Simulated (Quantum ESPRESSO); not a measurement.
# Sb2Au (Fm-3m) in Quantum ESPRESSO: reference runs

Aim: a first look at Sb2Au with PBE, on the cell as given and on a disturbed one, then over a range of volumes.

Program: Quantum ESPRESSO 7.5. These are calculated values, not measurements. Logs are shortened: lines on timing, memory, paths and dates and some standing lists are left out, and cuts for length are marked.

### Step 1. The crystal as given

The structure is cubic, space group Fm-3m (No. 225). Conventional cell: a = 6.656 Å, b = 6.656 Å, c = 6.656 Å, α = 90.00°, β = 90.00°, γ = 90.00°. Au (site symmetry m-3m) is surrounded by 8 Sb at 2.88 Å. Sb (site symmetry -43m) has 4 Au at 2.88 Å as nearest neighbours.

### Step 2. Single point, PBE

Input file pw.in:

```
&CONTROL
  calculation = 'scf'
  prefix = 'pwscf'
  outdir = './tmp'
  pseudo_dir = './pseudo'
  tprnfor = .true.
  tstress = .true.
  disk_io = 'nowf'
/
&SYSTEM
  ibrav = 0
  nat = 3
  ntyp = 2
  ecutwfc = 60
  ecutrho = 440
  nbnd = 34
  occupations = 'smearing'
  smearing = 'fd'
  degauss = 0.00367493
/
&ELECTRONS
  conv_thr = 6d-10
  electron_maxstep = 120
  mixing_beta = 0.5
/
ATOMIC_SPECIES
Au   196.9666 Au_ONCV_PBE-1.0.oncvpsp.upf
Sb   121.7600 sb_pbe_v1.4.uspp.F.UPF
CELL_PARAMETERS angstrom
   0.0000000000    3.3280000000    3.3280000000
   3.3280000000    0.0000000000    3.3280000000
   3.3280000000    3.3280000000    0.0000000000
ATOMIC_POSITIONS crystal
Au     0.0000000000    0.0000000000    0.0000000000
Sb     0.7500000000    0.7500000000    0.7500000000
Sb     0.2500000000    0.2500000000    0.2500000000
K_POINTS automatic
7 7 7 0 0 0
```

Potentials or basis: SSSP 1.3 efficiency PBE.

The run is started by

```bash
$ OMP_NUM_THREADS=1 pw.x -in pw.in > pw.out
```

pw.out:

```text
This program is part of the open-source Quantum ESPRESSO suite
     for quantum simulation of materials; please cite
[... 9 lines left out ...]
     --------------------
     sticks:   dense  smooth     PW     G-vecs:    dense   smooth      PW
     Sum        2407    1285    379                77665    30923    4957

     Using Slab Decomposition

     bravais-lattice index     =            0
     lattice parameter (alat)  =       8.8940  a.u.
     unit-cell volume          =     497.4811 (a.u.)^3
     number of atoms/cell      =            3
     number of atomic types    =            2
     number of electrons       =        49.00
     number of Kohn-Sham states=           34
     kinetic-energy cutoff     =      60.0000  Ry
     charge density cutoff     =     440.0000  Ry
     scf convergence threshold =      6.0E-10
     mixing beta               =       0.5000
     number of iterations used =            8  plain     mixing
     Exchange-correlation=  SLA  PW   PBX  PBC
                           (   1   4   3   4   0   0   0)

     celldm(1)=   8.894001  celldm(2)=   0.000000  celldm(3)=   0.000000
     celldm(4)=   0.000000  celldm(5)=   0.000000  celldm(6)=   0.000000

     crystal axes: (cart. coord. in units of alat)
               a(1) = (   0.000000   0.707107   0.707107 )
               a(2) = (   0.707107   0.000000   0.707107 )
               a(3) = (   0.707107   0.707107   0.000000 )

     reciprocal axes: (cart. coord. in units 2 pi/alat)
               b(1) = ( -0.707107  0.707107  0.707107 )
               b(2) = (  0.707107 -0.707107  0.707107 )
               b(3) = (  0.707107  0.707107 -0.707107 )

     PseudoPot. # 1 for Au read from file:
     Au_ONCV_PBE-1.0.oncvpsp.upf
     Pseudo is Norm-conserving, Zval = 19.0
     Generated using ONCVPSP code by D. R. Hamann
     Using radial grid of 1278 points,  8 beta functions with:
                l(1) =   0
                l(2) =   0
                l(3) =   1
                l(4) =   1
                l(5) =   2
                l(6) =   2
                l(7) =   3
                l(8) =   3

     PseudoPot. # 2 for Sb read from file:
     sb_pbe_v1.4.uspp.F.UPF
     Pseudo is Ultrasoft + core correction, Zval = 15.0
     Generated by new atomic code, or converted to UPF format
     Using radial grid of  891 points,  6 beta functions with:
                l(1) =   0
                l(2) =   0
                l(3) =   1
                l(4) =   1
                l(5) =   2
                l(6) =   2
     Q(r) pseudized with  8 coefficients,  rinner =    1.350   1.350   1.350
                                                       1.350   1.350

     atomic species   valence    mass     pseudopotential
     Au               19.00   196.96660     Au( 1.00)
     Sb               15.00   121.76000     Sb( 1.00)

     48 Sym. Ops., with inversion, found

   Cartesian axes

     site n.     atom                  positions (alat units)
         1        Au     tau(   1) = (   0.0000000   0.0000000   0.0000000  )
         2        Sb     tau(   2) = (   1.0606602   1.0606602   1.0606602  )
         3        Sb     tau(   3) = (   0.3535534   0.3535534   0.3535534  )

     number of k points=    20  Fermi-Dirac smearing, width (Ry)=  0.0037
                       cart. coord. in units 2pi/alat
        k(    1) = (   0.0000000   0.0000000   0.0000000), wk =   0.0058309
        k(    2) = (   0.1010153   0.1010153  -0.1010153), wk =   0.0466472
        k(    3) = (   0.2020305   0.2020305  -0.2020305), wk =   0.0466472
        k(    4) = (   0.3030458   0.3030458  -0.3030458), wk =   0.0466472
        k(    5) = (   0.2020305  -0.0000000   0.0000000), wk =   0.0349854
        k(    6) = (   0.3030458   0.1010153  -0.1010153), wk =   0.1399417
[... 12 lines left out ...]
        k(   19) = (  -0.1010153  -0.5050763   0.7071068), wk =   0.1399417
        k(   20) = (   0.0000000  -0.4040610   0.6060915), wk =   0.1399417

     Dense  grid:    77665 G-vectors     FFT dimensions: (  60,  60,  60)

     Smooth grid:    30923 G-vectors     FFT dimensions: (  45,  45,  45)

     Initial potential from superposition of free atoms

     starting charge      46.9999, renormalised to      49.0000
     Starting wfcs are   28 randomized atomic wfcs +    6 random wfcs

     Self-consistent Calculation

     iteration #  1     ecut=    60.00 Ry     beta= 0.50
     Davidson diagonalization with overlap
     ethr =  1.00E-02,  avg # of iterations =  5.8

     total energy              =    -643.48630748 Ry
     estimated scf accuracy    <       2.71592821 Ry

     iteration #  2     ecut=    60.00 Ry     beta= 0.50
     Davidson diagonalization with overlap
     ethr =  5.54E-03,  avg # of iterations =  2.0
[... 57 lines left out ...]
     total energy              =    -644.54833071 Ry
     estimated scf accuracy    <          2.5E-09 Ry

     iteration # 11     ecut=    60.00 Ry     beta= 0.50
     Davidson diagonalization with overlap
     ethr =  5.11E-12,  avg # of iterations =  2.0

     End of self-consistent calculation

          k = 0.0000 0.0000 0.0000 (  3839 PWs)   bands (ev):

   -93.1717 -44.4847 -44.4847 -44.4847 -15.8805 -15.8805 -15.8408 -15.8408
   -15.8408 -15.7960 -15.7960 -15.7960 -15.7540 -15.7540   0.7994   7.0347
     7.1679   7.1679   7.1679   8.4624   8.4624  13.5483  13.5483  13.5483
    14.3870  14.3870  14.3870  15.4247  16.4250  16.4250  16.4250  19.7729
    20.4861  20.4861

          k = 0.1010 0.1010-0.1010 (  3870 PWs)   bands (ev):

   -93.1717 -44.4848 -44.4847 -44.4847 -15.8742 -15.8742 -15.8393 -15.8385
   -15.8385 -15.7981 -15.7981 -15.7978 -15.7603 -15.7603   1.0026   5.8637
     7.2459   7.2459   8.3709   8.4360   8.4360  11.8763  12.9961  12.9961
    13.9899  14.4244  14.4244  16.0598  16.9188  16.9188  18.1127  20.7233
    21.1243  21.1243
[... 11 lines left out ...]
   -93.1717 -44.4849 -44.4847 -44.4847 -15.8315 -15.8315 -15.8252 -15.8229
   -15.8229 -15.8129 -15.8129 -15.8129 -15.8033 -15.8033   2.4384   3.7103
     7.5344   7.5344   8.2510   8.4785   8.4785  11.2914  11.5320  11.5320
    12.5172  14.0667  14.0667  18.0856  19.6765  19.6765  20.6995  23.1424
    23.1424  24.9031

          k = 0.2020-0.0000 0.0000 (  3887 PWs)   bands (ev):

   -93.1717 -44.4848 -44.4847 -44.4847 -15.8798 -15.8653 -15.8420 -15.8364
   -15.8364 -15.8000 -15.8000 -15.7955 -15.7697 -15.7543   1.0706   5.7329
     7.2589   7.2589   8.3471   8.4839   8.5716  12.0284  12.1562  12.1562
    13.9980  15.2661  15.2661  15.3827  17.5279  17.6133  17.6133  20.5110
    20.6484  22.3144

          k = 0.3030 0.1010-0.1010 (  3910 PWs)   bands (ev):

   -93.1717 -44.4848 -44.4847 -44.4847 -15.8730 -15.8469 -15.8407 -15.8308
   -15.8306 -15.8054 -15.8053 -15.7972 -15.7886 -15.7608   1.5290   4.9525
     7.4059   7.4129   8.2263   8.4959   9.1510  10.2669  11.3850  11.8172
    14.2888  14.8899  15.3258  15.4685  18.3678  18.8782  19.9586  21.2370
    22.1169  23.9489
[... 27 lines left out ...]
   -93.1717 -44.4848 -44.4847 -44.4847 -15.8720 -15.8573 -15.8383 -15.8364
   -15.8320 -15.8043 -15.8000 -15.7991 -15.7776 -15.7623   1.3339   5.1932
     7.3027   7.3895   8.3404   8.4663   8.9952  10.5072  12.1417  13.0302
    13.3615  13.8230  15.6477  15.9440  17.1181  18.7092  19.2813  21.2545
    22.2681  22.6271

          k = 0.4041-0.0000 0.0000 (  3920 PWs)   bands (ev):

   -93.1717 -44.4848 -44.4848 -44.4848 -15.8782 -15.8446 -15.8312 -15.8265
   -15.8265 -15.8089 -15.8089 -15.8051 -15.7943 -15.7549   1.8485   4.7521
     7.5496   7.5496   7.8236   8.5329   9.5777   9.6427  10.5741  10.5741
    14.6151  15.4452  16.2953  16.2953  19.0280  20.0470  20.0470  20.5814
    22.7913  24.7800

          k = 0.5051 0.1010-0.1010 (  3921 PWs)   bands (ev):

   -93.1717 -44.4849 -44.4848 -44.4848 -15.8715 -15.8431 -15.8238 -15.8207
   -15.8205 -15.8147 -15.8143 -15.8127 -15.7961 -15.7615   2.4796   4.2732
     7.2318   7.7567   7.8211   8.5347   8.5933   9.4731  10.0738  10.8566
    14.8409  15.9277  16.2925  16.2950  20.2324  21.1977  21.4638  21.6846
    22.0910  23.4276

          k =-0.1010-0.5051 0.5051 (  3915 PWs)   bands (ev):

   -93.1717 -44.4849 -44.4848 -44.4848 -15.8544 -15.8410 -15.8360 -15.8221
   -15.8206 -15.8144 -15.8138 -15.8023 -15.7949 -15.7793   3.2108   3.6190
     6.9317   7.7185   7.8914   8.3760   8.4146   9.0827  10.2280  11.5554
    14.8711  15.6425  15.9239  16.9801  19.2249  20.4225  22.1421  23.1847
    23.4954  24.0148

          k = 0.0000-0.4041 0.4041 (  3919 PWs)   bands (ev):

   -93.1717 -44.4849 -44.4848 -44.4848 -15.8535 -15.8299 -15.8297 -15.8264
   -15.8247 -15.8121 -15.8089 -15.8074 -15.8047 -15.7816   2.7434   3.8668
     7.2993   7.7783   7.8347   8.2197   8.7511   8.8200  10.9799  12.1334
    13.6139  14.8682  16.5644  17.0499  19.0352  19.1493  21.1739  22.8022
    25.0182  25.5220

          k = 0.6061-0.0000 0.0000 (  3920 PWs)   bands (ev):

   -93.1717 -44.4849 -44.4848 -44.4848 -15.8769 -15.8467 -15.8333 -15.8185
   -15.8185 -15.8160 -15.8160 -15.8038 -15.7934 -15.7554   2.8771   4.2500
     6.4553   8.0206   8.0206   8.5730   8.6984   9.4101   9.4101  10.1072
    14.2714  17.3349  17.3349  17.3804  20.4614  20.6576  22.0926  22.0926
    22.4596  23.6997

          k =-0.0000-0.6061 0.6061 (  3923 PWs)   bands (ev):

   -93.1717 -44.4849 -44.4848 -44.4848 -15.8708 -15.8441 -15.8394 -15.8188
   -15.8183 -15.8162 -15.8160 -15.7974 -15.7956 -15.7618   3.1999   4.0318
     6.2524   8.1235   8.1739   8.2363   8.4334   9.0708   9.4932  10.7863
    14.6605  16.5948  16.8576  17.8326  20.1172  21.4685  21.6408  22.0129
    22.8517  24.2295

          k = 0.4041 0.2020 0.0000 (  3902 PWs)   bands (ev):

   -93.1717 -44.4848 -44.4848 -44.4847 -15.8679 -15.8396 -15.8268 -15.8258
   -15.8220 -15.8139 -15.8102 -15.8086 -15.7986 -15.7659   2.0848   4.4278
     7.4437   7.6492   8.0190   8.5076   8.8964   9.2384  10.9365  11.6956
    14.1669  15.0775  15.4577  16.5034  18.8970  20.3563  20.9421  21.7594
    22.5618  24.3695

          k =-0.2020-0.4041 0.6061 (  3894 PWs)   bands (ev):

   -93.1717 -44.4849 -44.4848 -44.4848 -15.8540 -15.8338 -15.8333 -15.8239
   -15.8208 -15.8143 -15.8126 -15.8040 -15.8018 -15.7804   2.8768   3.7756
     7.4245   7.5170   7.8394   8.3181   8.5542   9.0841  10.4100  12.4823
    13.3556  15.7485  16.1236  16.6880  18.8383  20.6972  21.7230  22.3996
    23.4287  24.9618

          k =-0.1010-0.5051 0.7071 (  3919 PWs)   bands (ev):

   -93.1717 -44.4849 -44.4848 -44.4848 -15.8664 -15.8412 -15.8377 -15.8215
   -15.8184 -15.8160 -15.8140 -15.7987 -15.7978 -15.7668   3.0588   3.9913
     6.6518   7.7760   8.0384   8.2650   8.6149   8.8410   9.7876  11.4614
    15.0507  15.1365  16.9448  17.7158  19.2221  21.0325  22.2389  22.4988
    23.2082  23.6520

          k = 0.0000-0.4041 0.6061 (  3905 PWs)   bands (ev):

   -93.1717 -44.4849 -44.4848 -44.4848 -15.8528 -15.8483 -15.8346 -15.8281
   -15.8185 -15.8161 -15.8084 -15.8034 -15.7871 -15.7814   3.5137   3.5371
     6.7108   7.4715   8.0718   8.3528   8.4479   8.7351   9.9027  12.4359
    13.8917  15.9570  16.7349  17.8431  17.9651  21.2934  22.1103  22.1664
    24.2004  24.2166

     the Fermi energy is    13.8734 ev

!    total energy              =    -644.54833071 Ry
     estimated scf accuracy    <          7.6E-12 Ry
     smearing contrib. (-TS)   =      -0.00099062 Ry
     internal energy E=F+TS    =    -644.54734009 Ry

     The total energy is F=E-TS. E is the sum of the following terms:
     one-electron contribution =    -294.65300249 Ry
     hartree contribution      =     170.97500713 Ry
     xc contribution           =    -113.57859999 Ry
     ewald contribution        =    -407.29074474 Ry

     convergence has been achieved in  11 iterations

     Forces acting on atoms (cartesian axes, Ry/au):

     atom    1 type  1   force =     0.00000000    0.00000000   -0.00000000
     atom    2 type  2   force =    -0.00000000    0.00000000    0.00000000
     atom    3 type  2   force =     0.00000000   -0.00000000   -0.00000000

     Total force =     0.000000     Total SCF correction =     0.000000

     Computing stress (Cartesian axis) and pressure

          total   stress  (Ry/bohr**3)                   (kbar)     P=       92.07
   0.00062590   0.00000000   0.00000000           92.07        0.00        0.00
   0.00000000   0.00062590  -0.00000000            0.00       92.07       -0.00
   0.00000000  -0.00000000   0.00062590            0.00       -0.00       92.07

=------------------------------------------------------------------------------=
   JOB DONE.
=------------------------------------------------------------------------------=
```

Run time: 70 s. Hardware: 1 thread of Arm Neoverse V1, shared host; peak memory 0.39 GiB.

What came out:

| Quantity | Value |
| --- | --- |
| Free energy | -8769.5268 eV |
| Pressure | 9.2 GPa |
| Band gap on the k mesh | none (metal or under the smearing width) |

The run has no spin-orbit coupling, so splittings on Au, Sb are missing.

(Part 1 of 2 ends here.)
